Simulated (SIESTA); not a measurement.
Crystal: Cu3Pd.

```
CELL_PARAMETERS angstrom
3.69000 0.00000 0.00000
0.00000 3.69000 0.00000
0.00000 0.00000 3.69000
ATOMIC_POSITIONS crystal
Pd 0.00000 0.00000 0.00000
Cu 0.50000 0.50000 0.00000
Cu 0.50000 0.00000 0.50000
Cu 0.00000 0.50000 0.50000
```

Base run:

* Program: SIESTA 5.4.2
* Functional: PBE
* Potentials or basis: PseudoDojo 0.4 standard (PBE files)
* Basis: DZP (energy shift 0.003 Ry; two zetas on semicore shells)
* Grid cutoff: 800 Ry
* Energy shift: 0.003 Ry
* k mesh: 7 × 7 × 7
* Occupations: fermi-dirac, width 0.05 eV
* Spin: no spin polarisation

Its results: band gap on the k mesh none (metal or under the smearing width); pressure 4.4 GPa.

The run is repeated on the same cell with these changes: functional from PBE to PBEsol; potentials or basis from PseudoDojo 0.4 standard (PBE files) to PseudoDojo 0.4 standard (PBEsol files). What comes out?

Band gap on the k mesh none (metal or under the smearing width); pressure -4.4 GPa.

Caveats: short orbitals over semicore shells can move pressures by several GPa; the basis of atomic orbitals isn't converged, which shifts pressures, moduli and gaps.

Wall time of the runs with 4 atoms in the input: PBE single point, 99 s on one thread of Intel Xeon Platinum 8488C (Sapphire Rapids); PBEsol band structure, 3.2 min on one thread of AMD EPYC 7R43 (Zen 3). Launch command of the longer: `siesta < Cu3Pd.fdf > Cu3Pd.out 2>&1`. This isn't a like-for-like benchmark. The hosts were shared, so the times are rough.
